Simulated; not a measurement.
**RbScS$_{2}$: distorted cells**

Theory: DFT PBEsol, scalar-relativistic, plane waves, PAW.

Plane waves to 420 eV, a k mesh through Γ of 9×9×9 on the computed 4-atom cell and Gaussian smearing (0.02 eV); no spin polarisation.

Reference cell:

```xyz
4
Lattice="1.9149 1.1056 7.5520 -1.9149 1.1056 7.5520 0.0000 -2.2112 7.5520" Properties=species:S:1:pos:R:3 pbc="T T T"
Rb    0.0000    0.0000    0.0000
Sc    0.0000    0.0000   11.3280
S     0.0000    0.0000    5.1681
S     0.0000    0.0000   17.4879
```

Each variant moves atoms of this cell by the vectors given, if any (Å), and then applies a symmetric strain (tensor components, Cartesian axes). The reference cell isn't relaxed at this level. Energies are per atom at zero smearing, counted from the lowest variant. Pressure is positive in compression.

1. strain (xx yy zz yz xz xy, %) -4.79 -4.79 -1.79 0.00 0.00 0.00; moves: S3 (0.000, 0.000, -0.354); S4 (0.000, 0.000, 0.354)
2. strain (xx yy zz yz xz xy, %) -8.93 -2.47 2.60 0.02 -3.33 -0.70; moves: S3 (0.034, -0.003, -0.025); S4 (-0.034, 0.003, 0.025)
3. no strain; moves: Sc2 (-0.114, -0.090, 0.037)
4. strain (xx yy zz yz xz xy, %) -4.41 -4.41 -1.41 0.00 0.00 0.00; moves: Rb1 (0.000, 0.000, 0.043); Sc2 (0.000, 0.000, -0.036); S3 (0.000, 0.000, -0.019); S4 (0.000, 0.000, 0.011)
5. strain (xx yy zz yz xz xy, %) 4.64 3.36 5.08 0.00 -0.07 -0.08; moves: Rb1 (-0.144, -0.075, 0.046); Sc2 (0.171, 0.061, 0.042); S3 (0.067, 0.072, -0.065); S4 (-0.095, -0.058, -0.023)
6. strain (xx yy zz yz xz xy, %) 1.00 0.20 0.90 0.07 -0.11 0.12; moves: Rb1 (0.063, -0.108, -0.010); Sc2 (-0.133, 0.102, -0.049); S3 (0.141, -0.074, -0.022); S4 (-0.070, 0.081, 0.080)
7. strain (xx yy zz yz xz xy, %) 0.16 0.16 1.66 0.00 0.00 0.00; moves: S3 (0.000, 0.000, -0.042); S4 (0.000, 0.000, 0.042)

```csv
variant,ΔE (meV/atom),P (GPa),largest force (eV/Å),gap on mesh (eV),space group
1,523.4,19.74,5.05,1.44,R-3m
2,81.6,6.12,0.84,0.99,P-1
3,5.4,-0.78,0.69,1.75,P1
4,36.5,6.40,0.82,1.39,R3m
5,92.5,-5.66,0.62,1.78,P1
6,50.4,-0.15,1.24,1.75,P1
7,0.0,-1.52,0.21,1.71,R-3m
```

An odd mesh misses points on the zone edge, so a gap read on it can be too wide.

Time and hardware: 7 timed runs behind this (PBEsol single point; inputs of 4 atoms) took 4.6 to 39 s of wall time each (median 20 s), on one thread (processor not recorded). The program was a development build.
